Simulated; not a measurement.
Runs of the program on LaBi. It takes space group Fm-3m (No. 225, cubic). The conventional cell has a = 6.565 Å, b = 6.565 Å, c = 6.565 Å, α = 90.00°, β = 90.00°, γ = 90.00°. Bi (site symmetry m-3m) has 6 La at 3.28 Å as nearest neighbours. Around La (site symmetry m-3m) lie 6 Bi at 3.28 Å.

| task | level | potentials or basis | U | cell | cutoff (eV) | gap on the mesh (eV) | pressure (GPa) | V0 of scaled cells (Å³/atom) | B0 (GPa) |
| --- | --- | --- | --- | --- | --- | --- | --- | --- | --- |
| density of states | LDA+U | all-electron LAPW, scalar-relativistic | La f U = 5 eV | as given | 163 | none | (a) | - | - |
| band structure | PBEsol | all-electron LAPW, non-relativistic | - | as given | 162 | - | 3.3 | - | - |
| equation of state | r2SCAN | all-electron LAPW, scalar-relativistic | - | as given | - | - | - | 36.97 | (c) |
| density of states | LDA+U | all-electron LAPW, scalar-relativistic | La f U = 8 eV | as given | 163 | none | -0.8 | - | - |
| equation of state | LDA | all-electron LAPW, scalar-relativistic | - | as given | - | - | - | 34.39 | (b) |
| density of states | LDA+U | all-electron LAPW, scalar-relativistic | La f U = 6 eV | as given | 163 | none | -1.0 | - | - |
| relaxation of cell and atoms | LDA | all-electron LAPW, scalar-relativistic | - | relaxed | - | - | 0.0 | - | - |
| density of states | LDA+U | all-electron LAPW, scalar-relativistic | La f U = 4 eV | as given | 163 | none | -1.2 | - | - |

Alike in all rows: no spin polarisation; k mesh 7 × 7 × 7; smearing fermi-dirac 0.05 eV; basis error allowed 0.001 eV/atom.

Q: Estimate the missing entries.

A: (a) -1.1; (b) 57; (c) 51.

Caveats: spin-orbit coupling is left out, which moves the levels of the heavy elements; U is the effective U less J, on atomic orbitals that reach past the spheres (some runs); U without spin polarisation on a metal has little footing (some runs); the U is typed as a test and isn't derived for this compound (some runs); relativity is left out, which matters for the heavier elements (some runs).

A k mesh can miss the band edges, and the runs leave out spin-orbit coupling on Bi, La.

A gap of «none» marks a metal or a gap under the smearing width.

Not every run made on this cell is shown here.

Timing: 8 timed runs behind this (inputs of 2 atoms) took 4.9 to 39 s of wall time each (median 8.5 s), on 2 threads of various AMD EPYC and Arm Neoverse processors. Of these: PBEsol band structure, 12 s; LDA cell relaxation, 12 s; LDA equation of state, 26 s; r2SCAN equation of state, 39 s. The times give a sense of scale, and aren't a controlled comparison. The hosts were shared with other jobs. The program was a development build.
